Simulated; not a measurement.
## HfOs under pressure: fit and missing row

HfOs, Pm-3m, a = 3.224 Å. The structure is a COD entry; whether it is the stable form wasn't checked. The program: PBEsol, PAW, 420 eV, Γ-centred 14×14×14 mesh on 2 atoms, Gaussian smearing 0.10 eV; no spin polarisation. Cell and atoms are relaxed at each pressure, and no other structure is tried, so the rows at high pressure may lie past a change of phase.

```
V (Å³/atom) P (GPa)
          ?    90.00
     14.396    49.98
     15.363    24.99
     16.013    12.00
     16.489     4.02
     16.692     0.97
     16.758     0.01
     16.831    -1.03
```

Question: Take V0 = 16.758 Å³/atom, count pressures from its P0 = 0.01 GPa, fit the third-order Birch–Murnaghan form to the other rows, and predict the missing volume.

Answer: With the Eulerian strain f = ½[(V0/V)^(2/3) − 1] and y = (P − P0)/[3f(1 + 2f)^(5/2)], the form is the line y = B0 + 1.5 B0 (B0′ − 4) f. Rows (f, y): 0.05330, 242.6; 0.02983, 241.5; 0.01539, 240.7; 0.00542, 240.1; 0.00132, 240.8; -0.00145, 240.8. Means f = 0.01730, y = 241.08; Σ(Δf)² = 0.002205, ΣΔfΔy = 0.08208; the slope is their ratio. y = 240.4 + 37.23 f GPa, so B0 = 240.4 GPa and B0′ = 4 + 2 × (37.23)/(3 × 240.4) = 4.10. P = 90.00 GPa is met at f = 0.08367 (y = 243.52), so V = V0 (1 + 2f)^(−3/2) = 13.287 Å³/atom. The run gave 13.282 Å³/atom, so the fit is 0.005 Å³/atom too high, a small miss on the scale of the series. The form still works here, 78 % of the fitted range beyond its end.

Spin–orbit coupling is left out, which can shift energies with elements as heavy as these.

Timing: 8 of the runs behind this (inputs of 2 atoms) took 10 to 36 s of wall time each (median 20 s), on one thread of Arm Neoverse V1 or Arm Neoverse V2. Of these: PBEsol cell relaxation, 36 s. Launch command of the longest: `dft run input.yaml --threads 1 --pin off --max-ram 3072MiB --backend cpu --events-out ev --progress --plain --runs-dir out`. The hosts were shared with other jobs. The program was a development build.
